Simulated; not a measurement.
# CdTe, space group P6_3mc: a convergence test of the k-point mesh

With the DFT code, driven from Python.

Run as a notebook:

**Cell 1**
```python
from dataclasses import dataclass

import dft as az
from pymatgen.core import Lattice, Structure
from pymatgen.io.ase import AseAtomsAdaptor
```

**Cell 2**
```python
@dataclass(frozen=True)
class Settings:
    xc: str = "lda"
```

**Cell 3**
```python
cfg = Settings()
```

**Cell 4**
```python
pmg_structure = Structure(
    Lattice([(4.63326715, 0.0, 0.0), (-2.31663358, 4.01252706, 0.0), (0.0, 0.0, 7.60243218)]),
    ["Cd", "Cd", "Te", "Te"],
    [
        (1 / 3, 2 / 3, 0.0003646),
        (2 / 3, 1 / 3, 0.50036456),
        (1 / 3, 2 / 3, 0.37463544),
        (2 / 3, 1 / 3, 0.87463544),
    ],
)
system = az.Crystal.from_ase(AseAtomsAdaptor.get_atoms(pmg_structure))
```

**Cell 5**
```python
[site.symbol for site in system.resolved().sites]
```
Output:
```text
['Cd', 'Cd', 'Te', 'Te']
```

**Cell 6**
```python
base = system.calculation()
base = base.functional(cfg.xc)
base = base.pseudopotentials("paw")
base = base.basis(16 * az.Ha, density_ratio=6)
base = base.occupations(az.OccupationsMethod.FIXED)
```

**Cell 7**
```python
rows = []
for value in [0.8, 0.6, 0.5, 0.4, 0.33]:
    r = base.kpoints(spacing=value).run(threads=1).report
    rows.append((value, r["free_energy_ev"] / len(r["lattice"]["sites"]), r["n_iterations"], r["n_kpoints"]))
```

**Cell 8**
```python
print("spacing (1/A)   F/atom (eV)    iterations      k-points")
for row in rows:
    print(f"{str(row[0]):>12s}  {row[1]:12.5f}  {row[2]:12d}  {row[3]:12d}")

# the last row is the reference
for row in rows[:-1]:
    shift = 1000 * (row[1] - rows[-1][1])
    print(f"{row[0]}: {shift:+.2f} meV/atom" + ("  (within 5 meV)" if abs(shift) < 5 else ""))
```
Output:
```text
spacing (1/A)   F/atom (eV)    iterations      k-points
         0.8   -7472.55959             7             4
         0.6   -7472.81354             7             6
         0.5   -7472.86239             7             8
         0.4   -7472.86231             7             8
        0.33   -7472.87398             7            10
0.8: +314.39 meV/atom
0.6: +60.43 meV/atom
0.5: +11.59 meV/atom
0.4: +11.66 meV/atom
```

What to keep in mind:
- This cell is a computed structure, which may not be the phase found in nature.
- Shifts are counted from the finest mesh, which is itself no proven limit.
- Timing: 11 s on 1 thread of Arm Neoverse V2, on a shared host, peak memory 0.49 GiB.
